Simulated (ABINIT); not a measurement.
Crystal: TiSe.

```xyz
4
Lattice="4.1784 0.0000 0.0000 0.0000 4.1784 0.0000 0.0000 0.0000 5.9844" Properties=species:S:1:pos:R:3 pbc="T T T"
Se    0.0000    2.0892    4.5515
Se    2.0892    0.0000    1.4329
Ti    0.0000    0.0000    0.0000
Ti    2.0892    2.0892    0.0000
```

The cell comes from a database or a generator and needn't be the stable form of this composition.

```yaml
Program: ABINIT 10.8.3 (patched build)
Task: relaxation of cell and atoms
Functional: LDA
Potentials_or_basis: JTH PAW LDA v2.0
Cutoff: 408 eV
k_mesh: 7 × 7 × 5
Occupations: fermi-dirac, width 0.05 eV
Spin: no spin polarisation
```

At the start: pressure -4.7 GPa; volume 26.12 Å³/atom.

Where does the relaxation end?

Over 16 steps the energy falls by 46.0 meV/atom and the volume is 21.51 Å³/atom (-17.6 %); space group P4/nmm (No. 129, to 0.05 Å).

Step by step:
| step | energy change (eV) | largest force (eV/Å) | pressure (GPa) | volume (Å³) |
| --- | --- | --- | --- | --- |
| 1 | 0.0000 | 0.5972 | -4.73 | 104.48 |
| 2 | -0.0457 | 0.3850 | -3.61 | 102.97 |
| 3 | -0.0971 | 0.2673 | 0.04 | 98.75 |
| 4 | -0.0985 | 0.2080 | -0.28 | 98.96 |
| 5 | -0.1016 | 0.1268 | -0.65 | 98.94 |
| 6 | -0.1097 | 0.0187 | -1.18 | 98.15 |
| 7 | -0.1225 | 0.1641 | -1.45 | 95.92 |
| 8 | -0.1360 | 0.2185 | -1.01 | 92.43 |
| 9 | -0.1424 | 0.1538 | -0.26 | 90.42 |
| 10 | -0.1468 | 0.0617 | 0.37 | 89.41 |
| 11 | -0.1530 | 0.0578 | 1.01 | 88.50 |
| 12 | -0.1625 | 0.1823 | 1.58 | 87.30 |
| 13 | -0.1735 | 0.2468 | 1.67 | 86.04 |
| 14 | -0.1805 | 0.1760 | 0.91 | 85.80 |
| 15 | -0.1831 | 0.0665 | 0.24 | 85.92 |
| 16 | -0.1838 | 0.0003 | -0.04 | 86.04 |

Final structure:
```xyz
4
Lattice="4.1015 0.0000 0.0000 0.0000 4.1015 0.0000 0.0000 0.0000 5.1148" Properties=species:S:1:pos:R:3 pbc="T T T"
Se    0.0000    2.0507    3.7123
Se    2.0507    0.0000    1.4025
Ti    0.0000    0.0000    0.0000
Ti    2.0507    2.0507    0.0000
```

Caveat: the volume moved by over 15 %.

Cost: the LDA cell relaxation behind this (4 atoms in its input) needed 13 min (wall time) on one thread of Arm Neoverse V2. Launch command: `abinit run.abi > log 2>&1`. The host was shared, so the time is rough.
